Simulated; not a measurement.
Input and command of a calculation (plane waves; scalar-relativistic PAW potentials unless the input names others):

```yaml
crystal:
  lattice:
    - [4.172092707, 0.0, 0.0]
    - [0.0, 4.172092707, 0.0]
    - [0.0, 0.0, 4.172092707]
  atoms:
    - { symbol: Sr, position: [0.0, 0.0, 0.0] }
    - { symbol: Zr, position: [0.5, 0.5, 0.5] }
    - { symbol: O, position: [0.0, 0.5, 0.5] }
    - { symbol: O, position: [0.5, 0.0, 0.5] }
    - { symbol: O, position: [0.5, 0.5, 0.0] }
basis:
  ecutwfc: 420
  ecutrho_ratio: 0
kpoints:
  mp_grid: { grid: [6, 6, 6] }
hamiltonian:
  xc: pbe
scf:
  occupations: { method: gaussian, width: 0.02 }
  max_iter: 50
output:
  forces: true
  eigenvalues: true
  stress: true
```

```bash
dft run input.yaml --threads 2 --pin off --max-ram 5120MiB --backend cpu --events-out ev --progress --plain --runs-dir out
```

Problem. What will the program do with this input?

Solution. The program refuses it, because of a density cutoff too low for products of the waves, which reach up to 4 times the waves' cutoff (basis.ecutrho_ratio: not typed → 0). Without that key it is accepted.

Abridged log:
```
Error: invalid value for `basis.ecutrho_ratio`: must be in [1, 1024]; got 0
```